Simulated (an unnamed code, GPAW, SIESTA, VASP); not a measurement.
## One calculation of Mg3Si, 4 ways

```xyz
4
Lattice="3.1273 0.0000 0.0000 0.0000 4.9352 0.0000 0.0000 0.0000 5.1963" Properties=species:S:1:pos:R:3 pbc="T T T"
Si    1.5748   -0.0426    0.8135
Mg    1.5657    2.4799    4.3095
Mg   -0.0053    2.4862    1.6970
Mg    0.0206   -0.0141    3.5052
```

The cell comes from a database or a generator and needn't be the stable form of this composition.

Atoms were shifted at random by some hundredths of an Å from the given cell, which wasn't relaxed again for these runs.

Alike in all runs: task single point; functional PBEsol; k mesh 9 × 6 × 5; occupations fermi-dirac, width 0.05 eV; no spin polarisation; no spin-orbit coupling. Pressure is positive in compression and, in plane waves, holds the error of the finite cutoff.

| program and potentials | plane-wave cutoff (eV) | notes | pressure (GPa) | largest force (eV/Å) | energy over the undisturbed cell (meV/atom) |
| --- | --- | --- | --- | --- | --- |
| VASP, PBE PAW files Mg, Si, 520 eV | 520 | potentials made for PBE; 2.5 valence electrons an atom on average | -1.08 | 0.254 | - |
| GPAW, PAW data sets generated for this functional | 800 | 8.5 valence electrons an atom on average | -1.04 | 0.252 | 3.44 |
| unnamed code, all-electron LAPW, scalar-relativistic | - | - | -1.06 | 0.252 | - |
| SIESTA, files PseudoDojo sr-pbesol-0.4.1-standard, DZP (energy shift 0.003 Ry; two zetas on semicore shells) | - | atomic basis; 8.5 valence electrons an atom on average | 0.75 | 0.280 | 4.39 |

Force on atom 2 (Mg), eV/Å:

```csv
program and potentials,x,y,z
"VASP, PBE PAW files Mg, Si, 520 eV",0.016,-0.111,0.227
"GPAW, PAW data sets generated for this functional",0.016,-0.111,0.225
"unnamed code, all-electron LAPW, scalar-relativistic",0.016,-0.111,0.226
"SIESTA, files PseudoDojo sr-pbesol-0.4.1-standard, DZP (energy shift 0.003 Ry; two zetas on semicore shells)",0.016,-0.149,0.236
```

The pressure spans -1.08 (VASP, PBE PAW files Mg, Si, 520 eV) to 0.75 GPa (SIESTA, files PseudoDojo sr-pbesol-0.4.1-standard, DZP (energy shift 0.003 Ry; two zetas on semicore shells)), with all-electron results at -1.06. The pressure on the cell as given of SIESTA, files PseudoDojo sr-pbesol-0.4.1-standard, DZP (energy shift 0.003 Ry; two zetas on semicore shells) lies far from the others; the cause wasn't traced. Rows in atomic bases carry the error of their basis and grid, which can be large.

The functional is the same throughout but for its coding, so the spread measures potentials, basis and numerics; runs on potential files found faulty are left out.

How long it took:

- VASP: on 1 core of an Intel Xeon Platinum 8488C (Sapphire Rapids), started by `mpirun -np 1 vasp_std > vasp.out`.
- GPAW: on 1 thread of an Arm Neoverse V1, started by `gpaw-setup -f PBEsol Mg Si; OMP_NUM_THREADS=1 python run.py`.
- unnamed code: 24 s of wall time on 2 threads of an Arm Neoverse V2, started by `dft run input.yaml --threads 2 --pin off --max-ram 8192MiB --backend cpu --events-out ev --progress --plain --runs-dir out`.
- SIESTA: on 1 thread of an Arm Neoverse V2, started by `siesta < Mg3Si.fdf > Mg3Si.out 2>&1`.

Time is that of a single run on a shared host, so it is rough. A run may also have computed things that aren't shown. The unnamed code was a development build.
